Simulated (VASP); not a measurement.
A calculation with VASP 6.6.1 of TlCl (native input, structure from a POSCAR):

File INCAR:

```
  PREC = Accurate
  ENCUT = 550
  EDIFF = 1E-7
  ISMEAR = 0
  SIGMA = 0.1
  LREAL = F
  LASPH = T
  NELM = 60
  ALGO = Fast
  ISIF = 2
  LWAVE = F
  LCHARG = F
  GGA = CA
```

KPOINTS

```
regular mesh
0
Gamma
  7 7 7
```

File POSCAR:

```
TlCl
3.834
    1.000000000000      0.000000000000      0.000000000000
    0.000000000000      1.000000000000      0.000000000000
    0.000000000000      0.000000000000      1.000000000000
Tl Cl
1 1
Direct
    0.0000000000      0.0000000000      0.0000000000
    0.5000000000      0.5000000000      0.5000000000
```

Potentials or basis: VASP PAW LDA potentials, release 64 (Tl_d_GW, Cl_GW).

Launch:

```sh
$ cat potpaw_LDA.64/Tl_d_GW/POTCAR potpaw_LDA.64/Cl_GW/POTCAR > POTCAR
$ mpirun -np 1 vasp_std > vasp.out
```

Problem. Write the same calculation in another form: ASE script, Cartesian positions.

Solution. As run:

run.py

```python
from ase.calculators.vasp import Vasp
from ase.dft.bandgap import bandgap
from ase.io import read

atoms = read('TlCl.xyz')
calc = Vasp(
    directory='calc',
    xc='lda',
    pp='LDA',
    setups='gw',
    prec='Accurate',
    encut=550,
    ediff=1e-06,
    ismear=0,
    sigma=0.1,
    lreal=False,
    lasph=True,
    nelm=60,
    algo='Normal',
    isif=2,
    lwave=False,
    lcharg=True,
    lelf=True,
    lvhar=True,
    kpts=[7, 7, 7],
    gamma=True,
    nbands=18,
)
atoms.calc = calc

print('energy (eV):', atoms.get_potential_energy())
print('free energy (eV):', atoms.get_potential_energy(force_consistent=True))
print('forces (eV/A):')
print(atoms.get_forces())
print('stress (eV/A^3, Voigt):', atoms.get_stress())
print('Fermi level (eV):', calc.get_fermi_level())
gap, top, bottom = bandgap(calc)
print('band gap (eV):', gap, 'from (spin, k, band)', top, 'to', bottom)
```

File TlCl.xyz:

```xyz
2
Lattice="3.8340000000 0.0000000000 0.0000000000 0.0000000000 3.8340000000 0.0000000000 0.0000000000 0.0000000000 3.8340000000" Properties=species:S:1:pos:R:3 pbc="T T T"
Tl     0.0000000000      0.0000000000      0.0000000000
Cl     1.9170000000      1.9170000000      1.9170000000
```

Potentials or basis: VASP PAW LDA potentials, release 64 (Tl_d_GW, Cl_GW).

The run is started by

```bash
$ python run.py
```

Both were run:

|  | native input, structure from a POSCAR | ASE script, Cartesian positions |
| --- | --- | --- |
| Pressure | -3.2 GPa | -3.2 GPa |
| Band gap on the k mesh | 2.34 eV, direct | 2.34 eV, direct |

Keys that steer only the numerical path or the files written may differ.

Caveat: spin-orbit coupling is left out, which as a rule narrows the gap of such compounds by several tenths of an eV; an odd mesh through Γ misses points on the zone boundary, where band edges often lie.

Two timed runs behind this (LDA single point; inputs of 2 atoms) took 12 s of wall time each, on one MPI rank of Intel Xeon 6975P-C (Granite Rapids). The hosts were shared with other jobs.
